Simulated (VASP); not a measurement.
A run of VASP 6.6.1 is set up as follows.

The input INCAR:

```
ALGO = Normal
EDIFF = 1E-6
ENCUT = 520
GGA = PS
ISIF = 2
ISMEAR = 0
LASPH = T
LCHARG = T
LELF = T
LREAL = F
LVHAR = T
LWAVE = F
NBANDS = 29
NELM = 100
PREC = Accurate
SIGMA = 0.1
```

The input KPOINTS:

```
k-points
0
Gamma
  5 5 5
```

POSCAR

```
Zr2O3
1.0
    0.0000000000      5.0700000000      5.0700000000
    2.5350000000      0.0000000000      2.5350000000
    2.5350000000      2.5350000000      0.0000000000
Zr O
2 3
Direct
    0.0000000000      0.0000000000      0.0000000000
    0.5000000000      0.0000000000      0.0000000000
    0.3750000000      0.7500000000      0.7500000000
    0.6250000000      0.2500000000      0.2500000000
    1.1217227811      0.4555027613      0.4555027613
```

Potentials or basis: VASP PAW PBE potentials, release 64 (Zr_sv, O).

Run with:

```sh
$ cat potpaw_PBE.64/Zr_sv/POTCAR potpaw_PBE.64/O/POTCAR > POTCAR
$ mpirun -np 1 vasp_std > vasp.out
```

Q: Estimate the largest force.

A: 1.607 eV/Å.

Q: Predict the band gap on the k mesh.

A: None (metal or under the smearing width).

Q: Predict the pressure.

A: 2.8 GPa.

Forces on the atoms (eV/Å):
```
Zr   0.586 -1.058 -1.058
Zr   0.832  0.219  0.219
O   -0.859  0.312  0.312
O   -0.559  0.484  0.484
O    0.000  0.042  0.042
```

Caveat: the k mesh is coarse (spacing up to 0.43 Å⁻¹), so the values aren't converged; the PAW data sets were made with another functional, which shifts forces and pressure a little.

Time and hardware: the PBEsol single point behind this (5 atoms in its input) needed 62 s on one MPI rank of Intel Xeon Platinum 8488C (Sapphire Rapids). The host was shared with other jobs.
